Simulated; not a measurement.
Zn3CdS4: competing structures

Theory: DFT PBE, scalar-relativistic, plane waves, PAW. Settings: cutoff 420 eV, Γ-centred meshes no coarser than 0.19 Å⁻¹ for metals and 0.3 Å⁻¹ for insulators (2π included), Gaussian smearing.

All energies are static (0 K, no zero-point motion). Larger cells and other orderings weren't all tried, so the list isn't exhaustive. The k mesh leaves about 4 meV/atom of noise in metals. No run is spin-polarised.

| # | started from | space group | atoms | V (Å³/atom) | ΔE (meV/atom) | gap on mesh (eV) |
| --- | --- | --- | --- | --- | --- | --- |
| 1 | database cell | P-43m (No. 215) | 8 | 21.5 | 0 | 1.68 |
| 2 | sites of a reported BaMg4Si3 cell, changed | P4/mmm (No. 123) | 8 | 19.7 | 700 | 0.00 |
| 3 | sites of a reported Tl3VS4 cell | I-43m (No. 217) | 8 | 18.0 | 712 | 0.00 |

The lowest structure: Space group P-43m (No. 215), cubic, a = 5.563 Å. Zn has 4 S at 2.37 Å; around Cd lie 4 S at 2.53 Å; S has 3 Zn at 2.37 Å and 1 Cd at 2.53 Å. Its energy against the elements is -0.763 eV/atom. The zero of energy is the lowest elemental structures computed at the same level; no fitted shifts are applied.

```cif
data_structure
_symmetry_space_group_name_H-M 'P-43m'
_symmetry_Int_Tables_number 215
_cell_length_a 5.5632
_cell_length_b 5.5632
_cell_length_c 5.5632
_cell_angle_alpha 90.000
_cell_angle_beta 90.000
_cell_angle_gamma 90.000
_cell_volume 172.18
loop_
_atom_site_label
_atom_site_type_symbol
_atom_site_symmetry_multiplicity
_atom_site_Wyckoff_symbol
_atom_site_fract_x
_atom_site_fract_y
_atom_site_fract_z
_atom_site_occupancy
Zn1 Zn 3 c 0.00000 0.50000 0.50000 1
Cd1 Cd 1 a 0.00000 0.00000 0.00000 1
S1 S 4 e 0.26211 0.26211 0.26211 1
```

The second: Space group P4/mmm (No. 123), tetragonal, a = 4.714 Å, c = 7.092 Å. Around Zn on Wyckoff site b (1 atom of the primitive cell) lie 8 S at 2.92 Å; Zn on Wyckoff site h (2 atoms of the primitive cell) is coordinated by 4 S at 2.36 Å; Cd is coordinated by 8 S at 2.98 Å (next Zn at 3.55 Å); S is coordinated by 2 Zn at 2.36 Å.

**Question.** Which structure would take over first under pressure, if all were incompressible?

**Answer.** Number 3, I-43m (No. 217), has the least ΔE/ΔV: 712 meV/atom over 21.52 − 17.97 Å³/atom, about 32 GPa. This crude estimate ignores compression.

Timing: 11 of the runs behind this (inputs of 2 to 32 atoms) took 10 s to 3.6 min of wall time each (median 60 s), on 1 to 10 threads of various AMD EPYC, Arm Neoverse and Intel Xeon processors (where recorded). Launch command of the longest: `dft run input.yaml --threads 1 --pin off --max-ram 2560MiB --backend cpu --events-out ev --progress --plain --runs-dir out`. Some hosts were shared, so the times are rough. The program was a development build.
